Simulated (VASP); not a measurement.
Crystal: Mn3AgN.

```
Ag Mn N
1.0
     4.01950    0.00000    0.00000
     0.00000    4.01950    0.00000
     0.00000    0.00000    4.01950
Ag Mn N
1 3 1
Direct
  0.00000 0.00000 0.00000
  0.50000 0.50000 0.00000
  0.50000 0.00000 0.50000
  0.00000 0.50000 0.50000
  0.50000 0.50000 0.50000
```

Base run:

| Property | Result |
| --- | --- |
| Program | VASP 6.6.1 |
| Functional | SCAN |
| Potentials or basis | VASP PAW PBE potentials, release 64 (Ag, Mn_pv, N) |
| Cutoff | 520 eV |
| k mesh | 5 × 5 × 5 |
| Occupations | fermi-dirac, width 0.05 eV |
| Spin | collinear spin, ferromagnetic start |
| Starting moments | [0.0, 4.0, 4.0, 4.0, 0.0] μB |

Its results: net moment 10.88 μB per cell.

Question: After a change of settings the same cell gave: net moment 9.78 μB per cell. Which change was it?
A. functional from SCAN to PW91
B. functional from SCAN to TB-mBJ
C. functional from SCAN to RPBE
D. functional from SCAN to PBEsol

Answer: D.

Caveats: only a ferromagnetic start was run, and an antiferromagnetic order may lie lower in energy.

Runs at the PBE level aren't shown here.

Timing: 11 timed runs behind this (inputs of 5 atoms) took 1.9 to 7.9 min of wall time each (median 2.4 min), on one MPI rank of AMD EPYC 9R45 (Zen 5). Among them: PBEsol band structure, 1.9 min; SCAN band structure, 7.9 min. The times give a sense of scale, and aren't a controlled comparison. The hosts were shared with other jobs, which can slow a run.
